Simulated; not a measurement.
# GaN: one input, then a changed one

The cell is a database entry far from equilibrium at this level of theory, probably a faulty or high-pressure entry; it serves as a test geometry alone.

First run: DFT, PBEsol, all-electron LAPW, scalar-relativistic.

Command: `dft run input.yaml --threads 1 --pin off --max-ram 2048MiB --backend cpu --events-out ev --progress --plain --runs-dir out` The run took 4.1 s on 1 thread of AMD EPYC 9R45 96-Core Processor (Zen 5), on a shared host, peak memory 0.39 GiB.

```yaml
crystal:
  lattice:
    - [0.0, 1.9925, 1.9925]
    - [1.9925, 0.0, 1.9925]
    - [1.9925, 1.9925, 0.0]
  atoms:
    - { symbol: Ga, position: [0.5, 0.5, 0.5] }
    - { symbol: "N", position: [0.0, 0.0, 0.0] }
kpoints:
  mp_grid: { grid: [13, 13, 13] }
  band_path:
    path:
      - [0.0, 0.0, 0.0]
      - [0.5, 0.0, 0.5]
      - [0.625, 0.25, 0.625]
      - [0.375, 0.375, 0.75]
      - [0.0, 0.0, 0.0]
      - [0.5, 0.5, 0.5]
      - [0.5, 0.25, 0.75]
      - [0.5, 0.0, 0.5]
    npoints: 5
scf:
  occupations: { method: fermi_dirac, width: 0.02 }
hamiltonian:
  xc: pbesol
  pseudopotentials: { kind: all_electron, lapw: { basis_error: 0.001 } }
output:
  forces: true
  stress: true
  eigenvalues: true
```

Result: converged; pressure 58.8 GPa; gap on the k mesh 1.83 eV (the mesh can miss the band edges); 7 SCF iterations.

The input is then changed:

```diff
@@ -8,5 +8,5 @@
     - { symbol: "N", position: [0.0, 0.0, 0.0] }
 kpoints:
-  mp_grid: { grid: [13, 13, 13] }
+  mp_grid: { grid: [9, 9, 9], shift: [0.5, 0.5, 0.5] }
   band_path:
     path:
@@ -23,5 +23,5 @@
   occupations: { method: fermi_dirac, width: 0.02 }
 hamiltonian:
-  xc: pbesol
+  xc: revpbe
   pseudopotentials: { kind: all_electron, lapw: { basis_error: 0.001 } }
 output:
```

Question: Predict the outcome of the changed run.

Answer: It converged; pressure 73.6 GPa; gap on the k mesh 2.20 eV (the mesh can miss the band edges); 7 SCF iterations.

The results part of its log:

```
SCF 1 converged in 7 iterations: F = -54394.201562 eV  dr2 = 6.82e-9
NSCF: frozen V_eff on 36 k-points
SCF converged after 7 iterations
Free energy (F): -54394.201562 eV
Harris-Foulkes:  -54394.201562 eV  (|F-HF|=4.39e-9)
Internal energy: -54394.201562 eV  (E = F + TS)
E sigma→0 (E₀):  -54394.201562 eV
Fermi energy:    20.318306 eV
--- Per-component energies (eV) ---
  E_band       = -1254.649121
  E_kinetic    = 55451.469697
  E_xc         = -2258.915303
  E_electrostatic = -107586.755956  (all electrons and nuclei)
  E_smearing   = -0.000000  (= −TS)
  E_closure    = 0.000000  (closes the sum)
  E_atoms      = -54384.415515  (free atoms, spherical and without spin; not in F)
  Σ components = -54394.201562   (vs F -54394.201562, Δ=0.00e0)
  Basis errors (estimates in eV, not in F): energy 3.7e-4 per atom: plane waves 3.4e-4 (1.9e-4 summed), levels above the bands 7.1e-308, relativity 3.0e-8, radial functions 3.3e-5, core shells 9.4e-11; eigenvalues (radial functions only) 1.8e-5; not estimated: angular momenta, meshes, grids; target (lapw.basis_error) 1.0e-3; muffin-tin radii N 0.877 Å, Ga 1.115 Å
--- Forces (eV/Å), atoms counted from 1 ---
  atom   1  Ga     0.00000000    -0.00000000    -0.00000000
  atom   2  N     -0.00000000     0.00000000    -0.00000000
  max |Σ_I F_I| component: 7.89e-31 eV/Å
--- Stress (GPa, compression-positive) ---
       73.606614      -0.001371      -0.001371
       -0.001371      73.606614      -0.001371
       -0.001371      -0.001371      73.606614
  P = ⅓ Tr σ = 73.6066 GPa (736.066 kbar)
--- Band table (eV; the first three rows and the last of 85) ---
  k-point 0: bands = ["-355.9897", "-123.6012", "-74.2938", "-74.2934", "-74.2934", "0.0402", "5.1079", "5.1191", "5.1191", "5.2536", "5.2536", "18.1173", "18.4955", "18.4955", "23.9797", "33.5968", "34.8093", "34.8093"]
  k-point 1: bands = ["-355.9897", "-123.6010", "-74.2950", "-74.2939", "-74.2936", "0.4154", "5.0803", "5.1216", "5.1360", "5.1901", "5.2705", "16.7791", "18.1710", "18.7559", "25.0365", "31.5783", "33.4333", "34.4530"]
  k-point 2: bands = ["-355.9897", "-123.6008", "-74.2979", "-74.2945", "-74.2940", "1.3087", "5.0055", "5.0180", "5.0469", "5.2689", "5.3507", "14.3190", "18.1586", "18.9994", "25.9318", "30.2042", "31.7706", "31.9974"]
  k-point 84: bands = ["-355.9897", "-123.6004", "-74.3028", "-74.2949", "-74.2949", "3.8724", "4.6046", "4.8223", "4.8223", "5.4719", "5.4719", "10.0709", "19.0722", "19.0722", "24.7086", "29.4466", "29.4466", "31.2570"]
```
